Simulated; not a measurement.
System: FeSe₂, a cell derived from the structure in space group 58 by a strain and random displacements, 6 atoms in the cell.

```yaml
crystal:
  lattice:
    - [0.00222, -0.01389, 3.62319]
    - [4.74006, -0.01204, 0.00298]
    - [-0.01436, 5.67030, -0.02221]
  atoms:
    - { symbol: Fe, position: [0.39799, 0.39765, 0.54301] }
    - { symbol: Fe, position: [0.89251, 0.88691, 0.06360] }
    - { symbol: Se, position: [0.44119, 0.59882, 0.90790] }
    - { symbol: Se, position: [0.90259, 0.67920, 0.41996] }
    - { symbol: Se, position: [0.39094, 0.17794, 0.17799] }
    - { symbol: Se, position: [0.91744, 0.11030, 0.67651] }
```
Lattice in Å, positions in fractions of it.

These are results of PBE, plane waves, PAW datasets (generated soft set 1), not measurements.

Cutoff 420 eV; k-mesh 3×3×2 Γ-centred; Fermi–Dirac smearing of 0.15 eV; starting moments Fe1 4, Fe2 4 μB.

As given, the pressure is 4.72 GPa.

```
atom  Fx (eV/Å)  Fy (eV/Å)  Fz (eV/Å)  moment (μB)
 Fe1     -0.262      0.216      0.658         0.00
 Fe2      0.469     -1.496      0.884         0.00
 Se3      0.588      0.842     -1.221         0.00
 Se4     -0.340     -0.091     -0.070         0.00
 Se5     -0.432      0.098      0.230         0.00
 Se6     -0.024      0.432     -0.480         0.00
```

Problem. The cell is scaled to 98 % of its volume at fixed fractional coordinates. What happens?

Solution. The pressure goes up by 2.90 GPa to 7.62 GPa, a clamped-ion bulk modulus of about 144 GPa at this volume, and the free energy changes by +12.4 meV/atom.

| atom | Fx (eV/Å) | Fy (eV/Å) | Fz (eV/Å) | moment (μB) |
| --- | --- | --- | --- | --- |
| Fe1 | -0.279 | 0.221 | 0.697 | 0.00 |
| Fe2 | 0.502 | -1.601 | 0.953 | 0.00 |
| Se3 | 0.609 | 0.887 | -1.295 | 0.00 |
| Se4 | -0.350 | -0.079 | -0.081 | 0.00 |
| Se5 | -0.433 | 0.091 | 0.234 | 0.00 |
| Se6 | -0.050 | 0.482 | -0.508 | 0.00 |

The stress includes the program's correction for the finite plane-wave basis.

All starting moments vanished in the run, so it ended non-magnetic; a magnetic state may lie lower. The k-mesh is coarse, so these values belong to this mesh and can lie far from the converged ones.
